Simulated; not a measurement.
Crystal: VCrO4.

```
Cr V O
1.0
     2.78400   -4.10400    0.00000
     2.78400    4.10400    0.00000
     0.00000    0.00000    5.97700
Cr V O
2 2 8
Direct
  0.00000 0.00000 0.50000
  0.00000 0.00000 0.00000
  0.35500 0.64500 0.75000
  0.64500 0.35500 0.25000
  0.27400 0.22400 0.25000
  0.72600 0.77600 0.75000
  0.22400 0.27400 0.75000
  0.77600 0.72600 0.25000
  0.75900 0.24100 0.47400
  0.24100 0.75900 0.97400
  0.24100 0.75900 0.52600
  0.75900 0.24100 0.02600
```

Alike in all runs: program unnamed; functional PBE; potentials or basis built-in PAW; cutoff 420 eV (not typed: the program's choice for these potentials); k mesh 5 × 5 × 4; occupations fermi-dirac, width 0.05 eV.

Problem. Only the start or the spin constraint differs. Which run ends lowest in energy?
A. collinear spin, ferromagnetic start of up to 3.75 μB; fixed moment 12.5
B. collinear spin, ferromagnetic start of up to 0.75 μB; fixed moment 2.5
C. collinear spin, ferromagnetic start of up to 1.5 μB; fixed moment 5
D. collinear spin, ferromagnetic start of up to 3 μB; fixed moment 10
E. collinear spin, program default start; fixed moment 0
F. collinear spin, ferromagnetic start of up to 2.25 μB; fixed moment 7.5

Solution. C.

```tsv
start	free energy over the lowest (meV/atom)	net moment (μB)	site or absolute moments (μB)	gap
collinear spin, ferromagnetic start of up to 6 μB; fixed moment 20	2943.5	20.00	Cr +3.20; V +1.28; O +0.70, +0.77	-
collinear spin, ferromagnetic start of up to 1.5 μB; fixed moment 5	0.0	5.00	Cr +2.05; V +0.04; O -0.01	-
collinear spin, ferromagnetic start of up to 4.5 μB; fixed moment 15	1578.4	15.00	Cr +2.95; V +0.88; O +0.43, +0.51	-
collinear spin, ferromagnetic start of up to 3.75 μB; fixed moment 12.5	1028.9	12.50	Cr +2.84; V +0.63; O +0.30, +0.37	-
collinear spin, program default start; fixed moment 0	177.3	0.00	-	-
collinear spin, ferromagnetic start of up to 3 μB; fixed moment 10	550.1	10.00	Cr +2.71; V +0.38; O +0.19, +0.22	-
collinear spin, ferromagnetic start of up to 0.75 μB; fixed moment 2.5	86.5	2.50	Cr +0.98; V +0.07; O -0.02, -0.00	-
collinear spin, ferromagnetic start of up to 2.25 μB; fixed moment 7.5	140.7	7.50	Cr +2.52; V +0.18; O +0.07	-
```

All polarised runs hold their moment fixed, so the table maps the energy against it. A still lower state may exist.

Caveats: the cell is far from rest, so the order of the states can change on relaxing; the total moment is fixed, so each spin has its own Fermi level; forces of over 1 eV/Å show positions far from the minimum, so gaps and moduli don't describe the material at rest.

Run times: 8 timed runs behind this (PBE single point; inputs of 12 atoms) took 7.3 to 33 s of wall time each (median 16 s), on 4 threads of Arm Neoverse V1. Launch command: `dft run input.yaml --threads 4 --pin off --max-ram 11264MiB --backend cpu --events-out ev --progress --plain --runs-dir out`. The hosts were shared, and the program was a development build.
